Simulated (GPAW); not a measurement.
The system is MnPt3.

```
Pt Mn
1.0
     3.90000    0.00000    0.00000
     0.00000    3.90000    0.00000
     0.00000    0.00000    3.90000
Pt Mn
3 1
Direct
  0.50000 0.50000 0.00000
  0.50000 0.00000 0.50000
  0.00000 0.50000 0.50000
  0.00000 0.00000 0.00000
```

```yaml
Program: GPAW 26.7.0
Task: relaxation of cell and atoms
Functional: PBEsol
Dispersion: D3
Potentials_or_basis: PAW data sets generated in the run's folder for this functional
Cutoff: 600 eV
Basis: pw
k_mesh: 5 × 5 × 5
Occupations: fermi-dirac, width 0.05 eV
Spin: collinear spin, ferromagnetic start
Starting_moments: "[0.0, 0.0, 0.0, 4.0] μB"
```

At the start: pressure -10.7 GPa; volume 14.83 Å³/atom.

Task: How do energy, volume and symmetry change on relaxing?

Result: Over 4 steps the energy falls by 24.6 meV/atom and the volume is 14.15 Å³/atom (-4.6 %); space group Pm-3m (No. 221, to 0.05 Å); moment 4.02 μB per cell.

Step by step:
```tsv
step	energy change (eV)	largest force (eV/Å)	pressure (GPa)	volume (Å³)
1	0.0000	0.0000	-10.74	59.32
2	-0.0382	0.0000	-8.60	58.69
3	-0.0976	0.0000	1.07	56.36
4	-0.0982	0.0000	-0.08	56.60
```

Final structure:
```cif
data_structure
_symmetry_space_group_name_H-M 'P 1'
_symmetry_Int_Tables_number 1
_cell_length_a 3.8395
_cell_length_b 3.8395
_cell_length_c 3.8395
_cell_angle_alpha 90.000
_cell_angle_beta 90.000
_cell_angle_gamma 90.000
_cell_volume 56.60
loop_
_atom_site_label
_atom_site_type_symbol
_atom_site_fract_x
_atom_site_fract_y
_atom_site_fract_z
_atom_site_occupancy
Pt1 Pt 0.50000 0.50000 0.00000 1
Pt2 Pt 0.50000 0.00000 0.50000 1
Pt3 Pt 0.00000 0.50000 0.50000 1
Mn1 Mn 0.00000 0.00000 0.00000 1
```

Caveat: each step starts from the last one's moments, so a moment once lost doesn't come back; the real-space grid changes only in steps as the cell moves; pairwise dispersion overbinds metals, which lowers pressure and volume.

Time and hardware: the PBEsol+D3 cell relaxation behind this (4 atoms in its input) took 3.6 min of wall time on one thread of Intel Xeon Platinum 8488C (Sapphire Rapids). The host was shared with other jobs, which can slow a run.
